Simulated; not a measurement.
Geometry optimisation: input, command and trajectory.

```yaml
crystal:
  lattice:
    - [4.7789776753, 0.0, 0.0]
    - [-2.3894888376, 4.1387160709, 0.0]
    - [0.0, 0.0, 4.3901647606]
  atoms:
    - { symbol: Cr, position: [0.3256196542, 0.0, 0.2540447016] }
    - { symbol: Cr, position: [0.0, 0.3256196542, 0.2540447016] }
    - { symbol: Cr, position: [0.6743803458, 0.6743803458, 0.2540447016] }
    - { symbol: Cr, position: [0.0, 0.6743803458, 0.7459552984] }
    - { symbol: Cr, position: [0.6743803458, 0.0, 0.7459552984] }
    - { symbol: Cr, position: [0.3256196542, 0.3256196542, 0.7459552984] }
    - { symbol: "N", position: [0.3333333333, 0.6666666667, 0.5] }
    - { symbol: "N", position: [0.6666666667, 0.3333333333, 0.5] }
    - { symbol: "N", position: [0.0, 0.0, 0.0] }
basis:
  ecutwfc: 420
kpoints:
  mp_grid: { grid: [12, 12, 8] }
hamiltonian:
  xc: pbe
scf:
  occupations: { method: gaussian, width: 0.1 }
output:
  forces: true
  stress: true
  eigenvalues: true
relax:
  adjacent_minimum: "off"
  f_tol: 0.005
  max_steps: 80
  cell: { stress_tol: 0.05 }
```

```bash
dft run input.yaml --threads 2 --pin off --max-ram 5120MiB --backend cpu --events-out ev --progress --plain --runs-dir out
```

The calculation used an electronic-structure code, DFT PBE, scalar-relativistic, plane waves, PAW.

Of 4 frames 3 are shown, positions in Å and forces in eV/Å; the SCF threshold varies from step to step. Steps run on the plane waves of an earlier cell, with a Pulay correction in the pressure. The basis is chosen afresh for the last frame, the zero of the energies, and at times for earlier ones too; energy and pressure step there, also at an unchanged geometry.

```xyz
9
Lattice="4.7790 0.0000 0.0000 -2.3895 4.1387 0.0000 0.0000 0.0000 4.3902" Properties=species:S:1:pos:R:3:forces:R:3 pbc="T T T" step=1 free_energy_over_end_meV_per_atom=0.08 pressure_GPa=0.10
Cr    1.5561    0.0000    1.1153    0.0053    0.0000   -0.0197
Cr   -0.7781    1.3476    1.1153   -0.0027    0.0046   -0.0197
Cr    1.6114    2.7911    1.1153   -0.0027   -0.0046   -0.0197
Cr   -1.6114    2.7911    3.2749    0.0027   -0.0046    0.0197
Cr    3.2228    0.0000    3.2749   -0.0053    0.0000    0.0197
Cr    0.7781    1.3476    3.2749    0.0027    0.0046    0.0197
N     0.0000    2.7591    2.1951    0.0000    0.0000    0.0000
N     2.3895    1.3796    2.1951    0.0000    0.0000    0.0000
N     0.0000    0.0000    0.0000    0.0000    0.0000    0.0000
9
Lattice="4.7753 0.0000 0.0000 -2.3876 4.1355 0.0000 0.0000 0.0000 4.3975" Properties=species:S:1:pos:R:3:forces:R:3 pbc="T T T" step=2 free_energy_over_end_meV_per_atom=0.02 pressure_GPa=0.04
Cr    1.5552    0.0000    1.1167   -0.0001    0.0000   -0.0174
Cr   -0.7776    1.3469    1.1167    0.0001   -0.0001   -0.0174
Cr    1.6100    2.7886    1.1167    0.0001    0.0001   -0.0174
Cr   -1.6100    2.7886    3.2808   -0.0001    0.0001    0.0174
Cr    3.2200    0.0000    3.2808    0.0001    0.0000    0.0174
Cr    0.7776    1.3469    3.2808   -0.0001   -0.0001    0.0174
N     0.0000    2.7570    2.1988    0.0000    0.0000    0.0000
N     2.3876    1.3785    2.1988    0.0000    0.0000    0.0000
N     0.0000    0.0000    0.0000    0.0000    0.0000    0.0000
9
Lattice="4.7720 0.0000 0.0000 -2.3860 4.1326 0.0000 0.0000 0.0000 4.4034" Properties=species:S:1:pos:R:3:forces:R:3 pbc="T T T" step=4 free_energy_over_end_meV_per_atom=0.00 pressure_GPa=0.02
Cr    1.5548    0.0000    1.1171   -0.0029    0.0000   -0.0044
Cr   -0.7774    1.3465    1.1171    0.0015   -0.0025   -0.0044
Cr    1.6086    2.7862    1.1171    0.0015    0.0025   -0.0044
Cr   -1.6086    2.7862    3.2862   -0.0015    0.0025    0.0044
Cr    3.2172    0.0000    3.2862    0.0029    0.0000    0.0044
Cr    0.7774    1.3465    3.2862   -0.0015   -0.0025    0.0044
N     0.0000    2.7551    2.2017    0.0000    0.0000    0.0000
N     2.3860    1.3775    2.2017    0.0000    0.0000    0.0000
N     0.0000    0.0000    0.0000    0.0000    0.0000    0.0000
```

Time: 93 s on 2 threads of Arm Neoverse V1, with other jobs on the host, peak memory 0.75 GiB.

Spin polarisation was left out, and a magnetic state may lie lower.